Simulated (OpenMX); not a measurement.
# CdS (Hawleyite) (F-43m) in OpenMX: a series of runs

Runs on CdS (Hawleyite). Level: LDA. Tasks: band structure, density of states.

All numbers are computed with OpenMX 3.8.5; they aren't measurements. Logs are shortened: lines on timing, memory, paths and dates and some standing lists are left out, and cuts for length are marked.

### Step 1. The crystal as given

The structure is cubic, space group F-43m (No. 216). Conventional cell: a = 5.833 Å, b = 5.833 Å, c = 5.833 Å, α = 90.00°, β = 90.00°, γ = 90.00°. Cd (site symmetry -43m) is surrounded by 4 S at 2.53 Å. Around S (site symmetry -43m) lie 4 Cd at 2.53 Å.

### Step 2. Band structure, LDA

run.py

```python
from ase.io import read
from ase.calculators.openmx import OpenMX

atoms = read('CdS.cif')

def calculator():
    omx = OpenMX(
        label='CdS',
        command='openmx',
        nohup=True,
        xc='LDA',
        kpts=(5, 5, 5),
        system_currentdirectory='./',
        data_path='./DFT_DATA13',
        level_of_fileout=1,
        definition_of_atomic_species=[['Cd', 'Cd7.0-s3p2d2', 'Cd_CA13'], ['S', 'S7.0-s2p2d1f1', 'S_CA13']],
        atoms_speciesandcoordinates_unit='Ang',
        atoms_speciesandcoordinates=[['1', 'Cd', '0', '0', '0', 6.0, 6.0], ['2', 'Cd', '0', '0', '0', 6.0, 6.0], ['3', 'Cd', '0', '0', '0', 6.0, 6.0], ['4', 'Cd', '0', '0', '0', 6.0, 6.0], ['5', 'S', '0', '0', '0', 3.0, 3.0], ['6', 'S', '0', '0', '0', 3.0, 3.0], ['7', 'S', '0', '0', '0', 3.0, 3.0], ['8', 'S', '0', '0', '0', 3.0, 3.0]],
        scf_spinpolarization='off',
        scf_electronictemperature=580.226,
        scf_energycutoff=500.0,
        scf_maxiter=100,
        scf_eigenvaluesolver='band',
        scf_mixing_type='rmm-diisk',
        scf_init_mixing_weight=0.05,
        scf_min_mixing_weight=0.001,
        scf_max_mixing_weight=0.3,
        scf_mixing_history=25,
        scf_mixing_startpulay=8,
        scf_criterion=1e-08,
        band_dispersion=True,
        band_nkpath=6,
        band_kpath=[['11', '0.000000', '0.000000', '0.000000', '0.000000', '0.500000', '0.000000', 'G', 'X'], ['11', '0.000000', '0.500000', '0.000000', '0.500000', '0.500000', '0.000000', 'X', 'M'], ['15', '0.500000', '0.500000', '0.000000', '0.000000', '0.000000', '0.000000', 'M', 'G'], ['18', '0.000000', '0.000000', '0.000000', '0.500000', '0.500000', '0.500000', 'G', 'R'], ['15', '0.500000', '0.500000', '0.500000', '0.000000', '0.500000', '0.000000', 'R', 'X'], ['11', '0.500000', '0.500000', '0.000000', '0.500000', '0.500000', '0.500000', 'M', 'R']],
    )
    return omx

atoms.calc = calculator()
print('stress_eV_A3', atoms.get_stress().round(8).tolist())
print('forces_eV_A', atoms.get_forces().round(6).tolist())
print('energy_eV', round(atoms.get_potential_energy(), 6))
```

CdS.cif

```cif
data_CdS
_cell_length_a 5.83300000
_cell_length_b 5.83300000
_cell_length_c 5.83300000
_cell_angle_alpha 90.00000000
_cell_angle_beta 90.00000000
_cell_angle_gamma 90.00000000
_space_group_name_H-M_alt 'F-43m'
_space_group_name_Hall 'F -4 2 3'
_space_group_IT_number 216
loop_
_space_group_symop_operation_xyz
'x,y,z'
'y,-x,-z'
'-x,-y,z'
'-y,x,-z'
'x,-y,-z'
'y,x,z'
'-x,y,-z'
'-y,-x,z'
'z,x,y'
'-z,y,-x'
'z,-x,-y'
'-z,-y,x'
'-z,x,-y'
'z,y,x'
'-z,-x,y'
'z,-y,-x'
'y,z,x'
'-x,-z,y'
'-y,z,-x'
'x,-z,-y'
'-y,-z,x'
'x,z,y'
'y,-z,-x'
'-x,z,-y'
'x,y+1/2,z+1/2'
'y,-x+1/2,-z+1/2'
'-x,-y+1/2,z+1/2'
'-y,x+1/2,-z+1/2'
'x,-y+1/2,-z+1/2'
'y,x+1/2,z+1/2'
'-x,y+1/2,-z+1/2'
'-y,-x+1/2,z+1/2'
'z,x+1/2,y+1/2'
'-z,y+1/2,-x+1/2'
'z,-x+1/2,-y+1/2'
'-z,-y+1/2,x+1/2'
'-z,x+1/2,-y+1/2'
'z,y+1/2,x+1/2'
'-z,-x+1/2,y+1/2'
'z,-y+1/2,-x+1/2'
'y,z+1/2,x+1/2'
'-x,-z+1/2,y+1/2'
'-y,z+1/2,-x+1/2'
'x,-z+1/2,-y+1/2'
'-y,-z+1/2,x+1/2'
'x,z+1/2,y+1/2'
'y,-z+1/2,-x+1/2'
'-x,z+1/2,-y+1/2'
'x+1/2,y,z+1/2'
'y+1/2,-x,-z+1/2'
'-x+1/2,-y,z+1/2'
'-y+1/2,x,-z+1/2'
'x+1/2,-y,-z+1/2'
'y+1/2,x,z+1/2'
'-x+1/2,y,-z+1/2'
'-y+1/2,-x,z+1/2'
'z+1/2,x,y+1/2'
'-z+1/2,y,-x+1/2'
'z+1/2,-x,-y+1/2'
'-z+1/2,-y,x+1/2'
'-z+1/2,x,-y+1/2'
'z+1/2,y,x+1/2'
'-z+1/2,-x,y+1/2'
'z+1/2,-y,-x+1/2'
'y+1/2,z,x+1/2'
'-x+1/2,-z,y+1/2'
'-y+1/2,z,-x+1/2'
'x+1/2,-z,-y+1/2'
'-y+1/2,-z,x+1/2'
'x+1/2,z,y+1/2'
'y+1/2,-z,-x+1/2'
'-x+1/2,z,-y+1/2'
'x+1/2,y+1/2,z'
'y+1/2,-x+1/2,-z'
'-x+1/2,-y+1/2,z'
'-y+1/2,x+1/2,-z'
'x+1/2,-y+1/2,-z'
'y+1/2,x+1/2,z'
'-x+1/2,y+1/2,-z'
'-y+1/2,-x+1/2,z'
'z+1/2,x+1/2,y'
'-z+1/2,y+1/2,-x'
'z+1/2,-x+1/2,-y'
'-z+1/2,-y+1/2,x'
'-z+1/2,x+1/2,-y'
'z+1/2,y+1/2,x'
'-z+1/2,-x+1/2,y'
'z+1/2,-y+1/2,-x'
'y+1/2,z+1/2,x'
'-x+1/2,-z+1/2,y'
'-y+1/2,z+1/2,-x'
'x+1/2,-z+1/2,-y'
'-y+1/2,-z+1/2,x'
'x+1/2,z+1/2,y'
'y+1/2,-z+1/2,-x'
'-x+1/2,z+1/2,-y'
loop_
_atom_site_label
_atom_site_type_symbol
_atom_site_symmetry_multiplicity
_atom_site_Wyckoff_symbol
_atom_site_fract_x
_atom_site_fract_y
_atom_site_fract_z
_atom_site_occupancy
Cd1 Cd 4 a 0.0000000000 0.0000000000 0.0000000000 1
S1 S 4 c 0.2500000000 0.2500000000 0.2500000000 1
```

Potentials or basis: OpenMX 2013 LDA set, Cd7.0-s3p2d2, S7.0-s2p2d1f1, grid cutoff 500 Ry.

On the command line:

```sh
$ python run.py > run.log
```

The program printed:

```text
Required cutoff energy (Ryd) for 3D-grids = 500.0000
      Used cutoff energy (Ryd) for 3D-grids = 519.8740, 519.8740, 519.8740
  Num. of grids of a-, b-, and c-axes = 80, 80, 80

  Num.Grid1.    80
  Num.Grid2.    80
  Num.Grid3.    80

  Cell_Volume =   1339.283247927147 (Bohr^3)
  GridVol     =      0.002615787594 (Bohr^3)
  Cell vectors (bohr) of the grid cell (gtv)
    gtv_a =  0.137784646142,  0.000000000000,  0.000000000000
    gtv_b =  0.000000000000,  0.137784646142,  0.000000000000
    gtv_c =  0.000000000000,  0.000000000000,  0.137784646142
    |gtv_a| =  0.137784646142
    |gtv_b| =  0.137784646142
    |gtv_c| =  0.137784646142

***********************************************************

***********************************************************
                  SCF history at MD= 1
***********************************************************

   SCF=   1  NormRD=  1.000000000000  Uele= -30.038280949072
   SCF=   2  NormRD=  2.011464565865  Uele= -30.181425666483
   SCF=   3  NormRD=  1.969951613601  Uele= -30.204152598951
   SCF=   4  NormRD=  1.037478900882  Uele= -30.757223194423
   SCF=   5  NormRD=  0.583972477879  Uele= -31.077091840577
   SCF=   6  NormRD=  0.403131370745  Uele= -31.194321482333
   SCF=   7  NormRD=  0.287192748807  Uele= -31.242981918995
   SCF=   8  NormRD=  0.203625450253  Uele= -31.266349281740
   SCF=   9  NormRD=  0.010767478087  Uele= -31.299353185762
   SCF=  10  NormRD=  0.001505048289  Uele= -31.302308239780
   SCF=  11  NormRD=  0.000215721141  Uele= -31.301244380761
   SCF=  12  NormRD=  0.000042148019  Uele= -31.301408624607
   SCF=  13  NormRD=  0.000001296108  Uele= -31.301371024635
   SCF=  14  NormRD=  0.000000057088  Uele= -31.301369554525
   SCF=  15  NormRD=  0.000000005198  Uele= -31.301369580824
   SCF=  16  NormRD=  0.000000000530  Uele= -31.301369586120

***********************************************************
        Total energy (Hartree) at MD = 1
***********************************************************

  Uele.        -31.301369586120

  Ukin.        171.750507212238
  UH0.       -2504.578461659794
  UH1.           0.050243666152
  Una.        -142.683258050776
  Unl.          -5.945358675569
  Uxc0.        -35.488501917739
  Uxc1.        -35.488501917739
  Ucore.      2297.416632639188
  Uhub.          0.000000000000
  Ucs.           0.000000000000
[... 130 lines left out ...]
   42    0.00752541001541   0.00752541001541
   [... 114 higher levels ...]

   [... 60 further k-points ...]

   kloop=62
   k1=   0.00000 k2=  -0.00000 k3=   0.00000

    1   -0.66552156775904  -0.66552156775904
    2   -0.64500365961029  -0.64500365961029
    3   -0.64500365945460  -0.64500365945460
    4   -0.64500365942560  -0.64500365942560
    5   -0.49417757826719  -0.49417757826719
    6   -0.49417757791737  -0.49417757791737
[... 34 lines left out ...]
   41   -0.05476600876323  -0.05476600876323
   42   -0.05476600683421  -0.05476600683421
   [... 114 higher levels ...]

***********************************************************
                   Mulliken populations
***********************************************************

  Total spin moment (muB)   0.000000000

                    Up spin      Down spin     Sum           Diff
      1   Cd      5.857226163  5.857226163  11.714452325   0.000000000
      2   Cd      5.857226163  5.857226163  11.714452325   0.000000000
      3   Cd      5.857226163  5.857226163  11.714452325   0.000000000
      4   Cd      5.857226163  5.857226163  11.714452325   0.000000000
      5    S      3.142773837  3.142773837   6.285547675   0.000000000
      6    S      3.142773837  3.142773837   6.285547675   0.000000000
      7    S      3.142773837  3.142773837   6.285547675   0.000000000
      8    S      3.142773837  3.142773837   6.285547675   0.000000000

 Sum of MulP: up   =    36.00000 down          =    36.00000
              total=    72.00000 ideal(neutral)=    72.00000

  Decomposed Mulliken populations

    1   Cd          Up spin      Down spin     Sum           Diff
            multiple
  s           0    0.428814300  0.428814300   0.857628599   0.000000000
   sum over m      0.428814300  0.428814300   0.857628599   0.000000000
  s           1    0.002000902  0.002000902   0.004001803   0.000000000
   sum over m      0.002000902  0.002000902   0.004001803   0.000000000
  s           2   -0.004736841 -0.004736841  -0.009473681   0.000000000
   sum over m     -0.004736841 -0.004736841  -0.009473681   0.000000000
   sum over m+mul  0.426078361  0.426078361   0.852156721   0.000000000
  px          0    0.132400610  0.132400610   0.264801221   0.000000000
  py          0    0.132400643  0.132400643   0.264801286   0.000000000
  pz          0    0.132400646  0.132400646   0.264801291   0.000000000
   sum over m      0.397201899  0.397201899   0.794403798   0.000000000
  px          1   -0.004732224 -0.004732224  -0.009464448   0.000000000
  py          1   -0.004732224 -0.004732224  -0.009464448   0.000000000
  pz          1   -0.004732219 -0.004732219  -0.009464438   0.000000000
[... 230 lines left out ...]
  dxz         0    0.012030218  0.012030218   0.024060436   0.000000000
  dyz         0    0.012030217  0.012030217   0.024060434   0.000000000
   sum over m      0.051391103  0.051391103   0.102782206   0.000000000
   sum over m+mul  0.051391103  0.051391103   0.102782206   0.000000000
  f5z^2-3r^2  0    0.001774732  0.001774732   0.003549463   0.000000000
  f5xz^2-xr^2 0   -0.000657848 -0.000657848  -0.001315697   0.000000000
  f5yz^2-yr^2 0   -0.000657847 -0.000657847  -0.001315694   0.000000000
  fzx^2-zy^2  0   -0.002117418 -0.002117418  -0.004234835   0.000000000
  fxyz        0    0.001874832  0.001874832   0.003749663   0.000000000
  fx^3-3*xy^2 0    0.000315172  0.000315172   0.000630344   0.000000000
  f3yx^2-y^3  0    0.000315177  0.000315177   0.000630354   0.000000000
   sum over m      0.000846799  0.000846799   0.001693599   0.000000000
   sum over m+mul  0.000846799  0.000846799   0.001693599   0.000000000

***********************************************************
       xyz-coordinates (Ang) and forces (Hartree/Bohr)
***********************************************************

<coordinates.forces
  8
    1    Cd     0.00000   0.00000   0.00000   0.000000000891 -0.000000000878 -0.000000003967
    2    Cd     0.00000   2.91650   2.91650   0.000000000891 -0.000000000878 -0.000000003967
    3    Cd     2.91650   0.00000   2.91650   0.000000000887 -0.000000000878 -0.000000003967
    4    Cd     2.91650   2.91650   0.00000   0.000000000888 -0.000000000878 -0.000000003967
    5     S     1.45825   1.45825   1.45825  -0.000000000888  0.000000000877  0.000000003960
    6     S     1.45825   4.37475   4.37475  -0.000000000888  0.000000000877  0.000000003960
    7     S     4.37475   4.37475   1.45825  -0.000000000887  0.000000000877  0.000000003960
    8     S     4.37475   1.45825   4.37475  -0.000000000887  0.000000000877  0.000000003960
coordinates.forces>

***********************************************************
       Fractional coordinates of the final structure
***********************************************************

     1     Cd     0.00000000000000   0.00000000000000   0.00000000000000
     2     Cd     0.00000000000000   0.50000000000000   0.50000000000000
     3     Cd     0.50000000000000   0.00000000000000   0.50000000000000
     4     Cd     0.50000000000000   0.50000000000000   0.00000000000000
     5      S     0.25000000000000   0.25000000000000   0.25000000000000
     6      S     0.25000000000000   0.75000000000000   0.75000000000000
     7      S     0.75000000000000   0.75000000000000   0.25000000000000
     8      S     0.75000000000000   0.25000000000000   0.75000000000000
```

It took 5.5 min on 1 thread of Arm Neoverse V1, shared host; peak memory 2.4 GiB.

What came out:

* Free energy: -6937.9973 eV
* Pressure: -1.9 GPa
* Band gap on the k mesh: 1.02 eV
* Band gap along the path: 1.02 eV
* Mulliken charges: Cd +0.29; S -0.29 e

Levels at the corners of the path, in eV from the valence-band top:
| point | band 34 | band 35 | band 36 | band 37 | band 38 | band 39 |
| --- | --- | --- | --- | --- | --- | --- |
| Γ | 0.00 | 0.00 | 0.00 | 1.02 | 3.41 | 3.41 |
| X | -1.07 | -1.07 | -1.07 | 3.51 | 3.51 | 4.66 |
| M | -0.80 | -0.80 | -0.80 | 4.20 | 4.20 | 4.20 |
| Γ | 0.00 | 0.00 | 0.00 | 1.02 | 3.41 | 3.41 |
| R | -0.78 | -0.78 | -0.78 | 2.95 | 2.95 | 2.95 |
| X|M | -1.07 | -1.07 | -1.07 | 3.51 | 3.51 | 4.66 |
| R | -0.78 | -0.78 | -0.78 | 2.95 | 2.95 | 2.95 |

Caveat: Mulliken charges move with the basis; the basis of atomic orbitals isn't converged, which shifts pressures, moduli and gaps. A hybrid or GW would open this gap; LDA tends to underestimate it.

### Step 3. Density of states, LDA, non-collinear spin, zero start, spin-orbit coupling

CdS.dat

```
System.CurrrentDirectory             ./
System.Name                          CdS
DATA.PATH                            ./DFT_DATA13
level.of.stdout                      1
level.of.fileout                     0
Species.Number                       2
<Definition.of.Atomic.Species
  Cd  Cd7.0-s3p2d2           Cd_CA13
  S   S7.0-s2p2d1f1          S_CA13
Definition.of.Atomic.Species>

Atoms.Number                         2
Atoms.SpeciesAndCoordinates.Unit     FRAC
<Atoms.SpeciesAndCoordinates
    1  Cd    0.0000000000    0.0000000000    0.0000000000   6.000  6.000     0.00    0.00    0.00    0.00  0  off
    2  S     0.7500000000    0.7500000000    0.7500000000   3.000  3.000     0.00    0.00    0.00    0.00  0  off
Atoms.SpeciesAndCoordinates>

Atoms.UnitVectors.Unit               Ang
<Atoms.UnitVectors
     0.0000000000    2.9165000000    2.9165000000
     2.9165000000    0.0000000000    2.9165000000
     2.9165000000    2.9165000000    0.0000000000
Atoms.UnitVectors>

scf.XcType                           LSDA-CA
scf.SpinPolarization                 nc
scf.SpinOrbit.Coupling               on
scf.ElectronicTemperature            580.226
scf.energycutoff                     500.0
scf.maxIter                          100
scf.EigenvalueSolver                 band
scf.Kgrid                            5 5 5
scf.Mixing.Type                      rmm-diisk
scf.Init.Mixing.Weight               0.05
scf.Min.Mixing.Weight                0.001
scf.Max.Mixing.Weight                0.3
scf.Mixing.History                   25
scf.Mixing.StartPulay                8
scf.criterion                        1.0e-7
MD.Type                              nomd
Dos.fileout                          on
Dos.Erange                           -10.0 10.0
Dos.Kgrid                            6 6 6
```

dos.in

```
1
1
```

pdos.in

```
1
2
1 2
```

Potentials or basis: OpenMX 2013 LDA set, Cd7.0-s3p2d2, S7.0-s2p2d1f1, grid cutoff 500 Ry.

On the command line:

```sh
$ openmx CdS.dat -nt 1 > CdS.std
$ DosMain CdS.Dos.val CdS.Dos.vec < dos.in
$ DosMain CdS.Dos.val CdS.Dos.vec < pdos.in
```

Run time: 2.4 min. Hardware: 1 thread of Arm Neoverse V1, shared host; peak memory 1.1 GiB.

The run converged. Its results:

```yaml
Free_energy: -1734.5449 eV
Band_gap_on_the_k_mesh: 1.00 eV, direct
Net_moment: 0.00 μB per cell
Mulliken_charges: Cd +0.29; S -0.29 e
```

Levels at points of the mesh, in eV from the valence-band top:
```
           k point  band 14  band 15  band 16  band 17  band 18  band 19  band 20  band 21  band 22  band 23
(0.00, 0.00, 0.00)    -0.05     0.00     0.00     0.00     0.00     1.00     1.00     6.10     6.10     6.51
```

States per cell in windows of 1 eV (zero at the valence-band top; states under -8 eV left out):
| from (eV) | total | Cd1_d | S2_p | Cd1_p | Cd1_s | S2_d | S2_f |
| --- | --- | --- | --- | --- | --- | --- | --- |
| -8.0 | 7.46 | 7.06 | 0.28 | 0.01 | 0.03 | 0.04 | 0.01 |
| -7.0 | 1.78 | 1.63 | 0.03 | 0.02 | 0.02 | 0.01 | 0.00 |
| -6.0 | 0.00 | 0.00 | 0.00 | 0.00 | 0.00 | 0.00 | 0.00 |
| -5.0 | 0.50 | 0.02 | 0.26 | 0.03 | 0.17 | 0.01 | 0.00 |
| -4.0 | 1.17 | 0.09 | 0.60 | 0.06 | 0.39 | 0.01 | 0.00 |
| -3.0 | 1.03 | 0.09 | 0.68 | 0.16 | 0.08 | 0.01 | 0.00 |
| -2.0 | 2.38 | 0.19 | 1.79 | 0.34 | 0.05 | 0.02 | 0.01 |
| -1.0 | 0.91 | 0.09 | 0.73 | 0.08 | 0.00 | 0.00 | 0.01 |
| 0.0 | 0.00 | 0.00 | 0.00 | 0.00 | 0.00 | 0.00 | 0.00 |
| 1.0 | 0.01 | 0.00 | 0.00 | 0.00 | 0.01 | 0.00 | 0.00 |
| 2.0 | 0.15 | 0.00 | 0.04 | 0.01 | 0.06 | 0.00 | 0.00 |
| 3.0 | 0.98 | 0.06 | 0.21 | 0.18 | 0.32 | 0.10 | 0.02 |
| 4.0 | 1.12 | 0.12 | 0.25 | 0.20 | 0.29 | 0.16 | 0.05 |
| 5.0 | 1.50 | 0.23 | 0.30 | 0.43 | 0.12 | 0.31 | 0.09 |
| 6.0 | 0.90 | 0.11 | 0.11 | 0.33 | 0.01 | 0.23 | 0.09 |
| 7.0 | 2.09 | 0.29 | 0.29 | 0.69 | 0.04 | 0.51 | 0.25 |

Caveat: Mulliken charges move with the basis; total energies with and without spin-orbit coupling shouldn't be compared in this program; the basis of atomic orbitals isn't converged, which shifts pressures, moduli and gaps. Expect the measured gap to be larger: semilocal functionals such as LDA lack the derivative discontinuity.
